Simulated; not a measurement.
# CdO2 (P-3m1): further runs

Runs on CdO2. Level: PBE. Tasks: single point.

Everything below comes from runs of the program. Logs are shortened: lines on timing, memory, paths and dates and some standing lists are left out, and cuts for length are marked.

### Step 1. The crystal as given

Symmetry: P-3m1, No. 164, trigonal system. The conventional cell has a = 3.476 Å, b = 3.476 Å, c = 4.148 Å, α = 90.00°, β = 90.00°, γ = 120.00°. Around Cd (site symmetry -3m) lie 6 O at 2.25 Å. O (site symmetry 3m) has 3 Cd at 2.25 Å as nearest neighbours.

The cell comes from a database or a generator and needn't be the stable form of this composition.

### Step 2. Single point, PBE

Contents of input.yaml:

```yaml
crystal:
  lattice:
    - [3.4762295762, 0.0, 0.0]
    - [-1.7381147881, 3.0105031223, 0.0]
    - [0.0, 0.0, 4.148076]
  atoms:
    - { symbol: Cd, position: [0.0, 0.0, 0.0] }
    - { symbol: O, position: [0.3333333333, 0.6666666667, 0.244219] }
    - { symbol: O, position: [0.6666666667, 0.3333333333, 0.755781] }
hamiltonian:
  xc: pbe
  pseudopotentials: { kind: paw }
kpoints:
  mp_grid: { grid: [9, 9, 7] }
scf:
  occupations: { method: gaussian, width: 0.024 }
output:
  forces: true
  stress: true
  eigenvalues: true
  write_density: true
  write_potential: true
  elf: true
  volumetric_format: npy
```

Potentials or basis: built-in PAW.

Command:

```console
dft run input.yaml --threads 2 --pin off --max-ram 5632MiB --backend cpu --events-out ev --progress --plain --runs-dir out
```

What it wrote:

```text
Warning: RAYON_NUM_THREADS=2 ignored (pool sized by the plan → 2); use --threads N
Engine: dft, aarch64-unknown-linux-gnu
Pseudopotentials: kind: paw
Pseudopotential: Cd, paw, valence charge 20, recommended cutoff 420 eV (normal), Cd.paw
Pseudopotential: O, paw, valence charge 6, recommended cutoff 420 eV (normal), O.paw
Functional definition: PBE
  parameter kappa = 0.804
  parameter beta = 0.06672455060314922
  exchange = pbe_x(kappa = kappa, mu = beta*pi^2/3)
  correlation = pbe_c(beta = beta)
Crystal: 3 atoms, lattice volume = 43.410 Å³
Basis set: ecut = 420 eV, 823 PW (Γ), exchange–correlation on 48×48×60 points (8 copies of the dense FFT grid, shifted against one another)
Bands: 20, of which v1, the nominal top of the filled ones, is band 16 counted from 1 (15 counted from 0)
Symmetry: 12 space group operations
Space group: P-3m1 (ITA 164), of the structure as read, at distance tolerance 3.5e-5 Å
k-points: 69 of 567
Non-local potential: Cd, projectors of the file, l = 0: 3, l = 1: 2, l = 2: 2, l = 3: 1
Non-local potential: O, projectors of the file, l = 0: 2, l = 1: 2, l = 2: 1
PAW form: soft (Blöchl's): semilocal exchange-correlation on the pseudo side does not see the compensation charge
PAW one-centre angular grid: Cd, 590 points (default); XC on 64 Gauss nodes
PAW one-centre angular grid: O, 110 points (default); XC on 64 Gauss nodes
Initial density: superposition of atomic densities (neutral atoms: chi_scale 0, normalization atom), corrected by the library's trained network
Initial wavefunctions: pseudopotential atomic-orbital guess
Functional: x = pbe(κ = 0.804, μ = 0.2195149727645171), c = pbe(β = 0.06672455060314922)
SCF iter   1: F=—  HF=-9384.068237 eV  |F-HF|=—  |Δ(HF+E_count)|=         —  Δρ=6.74e-3  dr2=8.05e-3  ethr=1.77e-3  ⟨swp⟩=5.5  Hψ=5960  notcnv=0
preconditioner: auto → LDOS  [metal: Δε(μ)=0.006 eV  Ē_g=12.964 eV  σ=0.024 eV  W_gap=0.15  n_scr=20 (ndim 8)  ℏωp=27.6 eV  f_vac=0.105  D(μ)=4.39/eV (n_scr^D=58)  β→1.0]
SCF iter   2: F=—  HF=-9384.068897 eV  |F-HF|=—  |Δ(HF+E_count)|=   6.60e-4  Δρ=5.60e-3  dr2=3.46e-3  ethr=2.51e-5  ⟨swp⟩=2.0  Hψ=3030  notcnv=0  defer=6
SCF iter   3: F=—  HF=-9384.068133 eV  |F-HF|=—  |Δ(HF+E_count)|=   7.64e-4  Δρ=8.82e-4  dr2=4.12e-4  ethr=1.08e-5  ⟨swp⟩=1.0  Hψ=1375  notcnv=0  defer=6
SCF iter   4: F=—  HF=-9384.068082 eV  |F-HF|=—  |Δ(HF+E_count)|=   5.14e-5  Δρ=4.54e-4  dr2=1.08e-4  ethr=1.29e-6  ⟨swp⟩=1.1  Hψ=1378  notcnv=0  defer=6
SCF iter   5: F=—  HF=-9384.068055 eV  |F-HF|=—  |Δ(HF+E_count)|=   2.65e-5  Δρ=1.74e-4  dr2=1.24e-5  ethr=3.38e-7  ⟨swp⟩=2.0  Hψ=1504  notcnv=0  defer=6
SCF iter   6: F=—  HF=-9384.068094 eV  |F-HF|=—  |Δ(HF+E_count)|=   3.89e-5  Δρ=4.20e-5  dr2=3.45e-7  ethr=3.86e-8  ⟨swp⟩=2.6  Hψ=2593  notcnv=0  defer=6
SCF iter   7: F=-9384.068094 eV  HF=-9384.068094 eV  |F-HF|=7.28e-11  |Δ(HF+E_count)|=   1.08e-9  Δρ=7.48e-6  dr2=1.80e-8  ethr=3.13e-10  ⟨swp⟩=8.2  Hψ=8993  notcnv=0
SCF 1 converged in 7 iterations: F = -9384.068094 eV  dr2 = 1.80e-8
SCF converged after 7 iterations
Free energy (F): -9384.068094 eV
Harris-Foulkes:  -9384.068094 eV  (|F-HF|=7.28e-11)
Internal energy: -9384.066795 eV  (E = F + TS)
E sigma→0 (E₀):  -9384.067444 eV
Entropy (-TS):   -0.001299 eV (-0.433 meV/atom)
Fermi energy:    6.351038 eV
--- Per-component energies (eV) ---
  E_band       = -514.215915
  E_kinetic    = 842.738921
  E_local      = -4243.280462  (includes V_loc(G=0)·N_el)
  E_nonlocal   = 131.315109
  E_hartree    = 1883.347759
  E_xc         = -320.208760
  E_vxc        = -404.370748  (∫ρ·V_xc dr)
  E_paw        = -4396.316289  (= ΣΔE_a)
  E_vpaw       = -607.321009  (= ΣTr[D̂ρ^β])
  E_aug_tail   = 0.004603  (compensation charges beyond the density's cutoff)
  E_ewald      = -3281.667676
  E_smearing   = -0.001299  (= −TS)
  E_closure    = 0.000000  (closes the sum)
  Σ components = -9384.068094   (vs F -9384.068094, Δ=0.00e0)
--- Forces (eV/Å), atoms counted from 1 ---
  atom   1  Cd    -0.00000000     0.00000000     0.00000000
  atom   2  O      0.00000000    -0.00000000    -0.06386701
  atom   3  O      0.00000000     0.00000000     0.06386701
  max |Σ_I F_I| component: 9.86e-32 eV/Å
--- Stress (GPa, compression-positive) ---
       -5.530723       0.000000      -0.000000
        0.000000      -5.530723      -0.000000
       -0.000000      -0.000000      -5.548044
  P = ⅓ Tr σ = -5.5365 GPa (-55.365 kbar)
--- Band table (eV; the first three rows and the last of 69) ---
  k-point 0: bands = ["-94.1629", "-55.2276", "-55.2154", "-55.2154", "-10.7986", "-9.4051", "-0.8684", "-0.8684", "-0.5131", "0.0818", "0.0818", "4.1959", "5.4205", "5.4205", "6.2915", "6.2915", "6.3888", "9.7072", "14.9249", "20.0445"]
  k-point 1: bands = ["-94.1629", "-55.2277", "-55.2154", "-55.2154", "-10.7480", "-9.4673", "-0.8654", "-0.8654", "-0.4631", "0.0780", "0.0780", "4.2173", "5.3701", "5.3701", "6.0955", "6.3504", "6.3504", "10.0729", "14.7434", "20.0642"]
  k-point 2: bands = ["-94.1629", "-55.2278", "-55.2154", "-55.2154", "-10.6122", "-9.6290", "-0.8587", "-0.8587", "-0.3463", "0.0697", "0.0697", "4.3030", "5.2738", "5.2738", "5.5021", "6.4666", "6.4666", "10.8863", "14.1895", "20.1229"]
  k-point 68: bands = ["-94.1626", "-55.2270", "-55.2204", "-55.2204", "-9.9445", "-9.9445", "-0.2923", "-0.2923", "0.1398", "0.1449", "0.1449", "3.0060", "3.8598", "3.8598", "4.3489", "6.6632", "6.6632", "14.3818", "15.7742", "17.9889"]
```

rho_z.tsv:

```text
# z_ang	rho[e/angstrom^3]
# format = dft-planar-average/11
# lattice	3.476229576	0.000000000	0.000000000
# lattice	-1.738114788	3.010503122	0.000000000
# lattice	0.000000000	0.000000000	4.148076000
# sites	3
# site	48	0.000000000	0.000000000	0.000000000
# site	8	0.000000000	2.007002082	1.013038973
# site	8	1.738114788	1.003501041	3.135037027
0.000000	2.037432e0
0.138269	1.901826e0
0.276538	1.562632e0
0.414808	1.176340e0
0.553077	8.912070e-1
0.691346	7.620879e-1
[... 22 lines left out ...]
3.871538	1.562632e0
4.009807	1.901826e0
```

Run time: 2.3 s. Hardware: 2 threads of Arm Neoverse V1, shared host; peak memory 0.34 GiB.

Results:

| Item | Value |
| --- | --- |
| Free energy | -9384.0681 eV |
| Pressure | -5.5 GPa |
| Largest force | 0.064 eV/Å |
| Band gap on the k mesh | none (metal or under the smearing width) |

Forces on the atoms (eV/Å):
```
Cd   0.000  0.000  0.000
O    0.000  0.000 -0.064
O    0.000  0.000  0.064
```

Caveat: the pressure holds a Pulay correction of +0.6 GPa for the finite cutoff.

### Step 3. Single point, PBE

Edit input.yaml of step 2 so:

```diff
@@ -15,3 +15,3 @@
 scf:
-  occupations: { method: gaussian, width: 0.024 }
+  occupations: { method: gaussian, width: 0.025 }
 output:
@@ -20,5 +20 @@
   eigenvalues: true
-  write_density: true
-  write_potential: true
-  elf: true
-  volumetric_format: npy
```

Potentials or basis: built-in PAW.

Command:

```console
dft run input.yaml --threads 2 --pin off --max-ram 5632MiB --backend cpu --events-out ev --progress --plain --runs-dir out
```

Run time: 1.5 s. Hardware: 2 threads of Arm Neoverse V1, shared host; peak memory 0.33 GiB.

The run converged. Its results:

```yaml
Free_energy: -9384.0681 eV
Pressure: -5.5 GPa
Largest_force: 0.064 eV/Å
Band_gap_on_the_k_mesh: none (metal or under the smearing width)
```

Forces on the atoms (eV/Å):
```
Cd   0.000  0.000  0.000
O    0.000  0.000 -0.064
O    0.000  0.000  0.064
```

Levels at points of the mesh, in eV from the Fermi level:
| k point | band 14 | band 15 | band 16 | band 17 | band 18 | band 19 |
| --- | --- | --- | --- | --- | --- | --- |
| (0.00, 0.00, 0.00) | -0.93 | -0.06 | -0.06 | 0.04 | 3.36 | 8.57 |

Caveat: the pressure holds a Pulay correction of +0.6 GPa for the finite cutoff.
